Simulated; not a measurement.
## A series in volume scale on Si

Results calculated with an electronic-structure code, not measured. Free energy against uniform scaling of the volume at fixed shape and fractions; periodic cell, basis, potentials, k mesh and filling as listed.

The cell before it is scaled or strained (space group P6/mmm, No. 191):
```
Si
1.0
      2.5270     0.0000     0.0000
     -1.2635     2.1884     0.0000
      0.0000     0.0000     2.3730
Si
1
Direct
  0.00000 0.00000 0.00000
```

Settings of every row: functional PBE; dispersion none; potentials PAW; wave cutoff 500 eV; density cutoff 2000 eV; k mesh 13x13x12; k shift 0x0x0; occupations methfessel paxton; smearing width 0.1 eV; spin none.

Limits: all rows lie far from zero pressure; coarse k mesh, up to 40 meV an atom off; minimum outside the range.

| row | volume scale | V (Å³/atom) | energy above lowest point (meV/atom) | pressure (GPa) |
| --- | --- | --- | --- | --- |
| 1 | 0.94 | 12.336 | 207.6 | 33.91 |
| 2 | 0.96 | 12.598 | 156.1 | 29.07 |
| 3 | 0.98 | 12.86 | 112.1 | 24.67 |
| 4 | 1 | 13.123 | 75 | 20.62 |
| 5 | 1.02 | 13.385 | 44.4 | 16.86 |
| 6 | 1.04 | 13.648 | ? | ? |
| 7 | 1.06 | 13.91 | 0 | 10.53 |

Question: what energy above lowest point and pressure should row 6 give?

Worked fit of energy above lowest point. Take u = (V_r/V)^(2/3) − 1 with V_r = 12.991 Å³ an atom, which is twice the finite (Eulerian) strain; such expansions in the strain, on which the Birch-Murnaghan equation of state is built, carry the rest volume and the bulk modulus. The shown rows have u = 0.03509, 0.02069, 0.00678, -0.00672, -0.01972, -0.04454. Least squares give energy above lowest point = 92.8 + 2748.4 × u + 14926 × u² meV/atom; a straight line predicts inner rows, each left out in turn, worse (root mean square 9.4 against 0.036 meV/atom). All shown rows lie on it to the printed digit. The withheld row has u = -0.03236, so the fit gives 92.8 + 2748.4 × (-0.03236) + 14926 × (-0.03236)² = 19.5 meV/atom.

The calculation gave 19.6 meV/atom. The fit lies 0.1 meV/atom (0.048 % of the column's range) below it, one unit of the last digit.

Worked fit of pressure. Take u = (V_r/V)^(2/3) − 1 with V_r = 12.991 Å³ an atom, which is twice the finite (Eulerian) strain; such expansions in the strain, on which the Birch-Murnaghan equation of state is built, carry the rest volume and the bulk modulus. The shown rows have u = 0.03509, 0.02069, 0.00678, -0.00672, -0.01972, -0.04454. Least squares give pressure = 22.58 + 300.14 × u + 656 × u² GPa; a straight line predicts inner rows, each left out in turn, worse (root mean square 0.41 against 0.051 GPa). The rows lie off it by -0.01, 0.00, 0.02, 0.03, -0.06, 0.02 (root mean square 0.03 GPa). The withheld row has u = -0.03236, so the fit gives 22.58 + 300.14 × (-0.03236) + 656 × (-0.03236)² = 13.55 GPa.

The calculation gave 13.47 GPa. The fit lies 0.08 GPa (0.34 % of the column's range) above it; its largest miss of a shown row is 0.06 GPa.

Time and hardware: 7 timed runs behind this took 0.97 to 1.1 s of wall time each (median 1 s), on one thread of Arm Neoverse V1. The hosts were shared with other jobs. The program was a development build.
